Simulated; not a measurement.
# Computed properties of TlI

```
Tl I
1.0
     4.19800    0.00000    0.00000
     0.00000    4.19800    0.00000
     0.00000    0.00000    4.19800
Tl I
1 1
Direct
  0.00000 0.00000 0.00000
  0.50000 0.50000 0.50000
```

Atoms are numbered in the order listed.

The cell is COD entry 9008795, as deposited and not checked against the literature; nothing was relaxed.

No spin–orbit coupling, which matters for the heavy atoms here.

All numbers are computed: DFT, PBE, all-electron LAPW, scalar-relativistic; DFT, PBE, PAW with the program's default frozen-core files, scalar-relativistic.

For LAPW: a Γ-centred 6×6×6 k mesh, Fermi–Dirac smearing of 0.03 eV, basis error target 0.5 meV/atom, no spin polarisation. PAW takes a cutoff of 420 eV at this cell. The runs share mesh, smearing and spin set-up. Values come from LAPW unless marked.

```json
{"Bader charges (from the PAW run)": "Tl1 +0.57, I2 -0.57 e", "Band gap": "1.62 eV, indirect from the line Γ–R (0.5, 0.5, 0.5) to R (0.5, 0.5, 0.5)", "Pressure at this cell": "12.1 kbar", "Volume per atom": "249.6 bohr³"}
```

(1) Smallest direct gap on the path: what does the calculation give?

(2) Give the computed value. Löwdin charges (with 0.03 e of the cell spilling out of the atomic basis, so their sizes and signs hang on that basis).

Results:

(1) 1.97 eV.

(2) Tl1 0.09, I2 -0.06 e.

Of two timed runs behind this (inputs of 2 atoms), the shorter took 13 s of wall time and the longer 26 s, on one thread of Arm Neoverse V1. Launch command: `dft run input.yaml --threads 1 --pin off --max-ram 2048MiB --backend cpu --events-out ev --progress --plain --runs-dir out`. The hosts were shared with other jobs. The program was a development build.
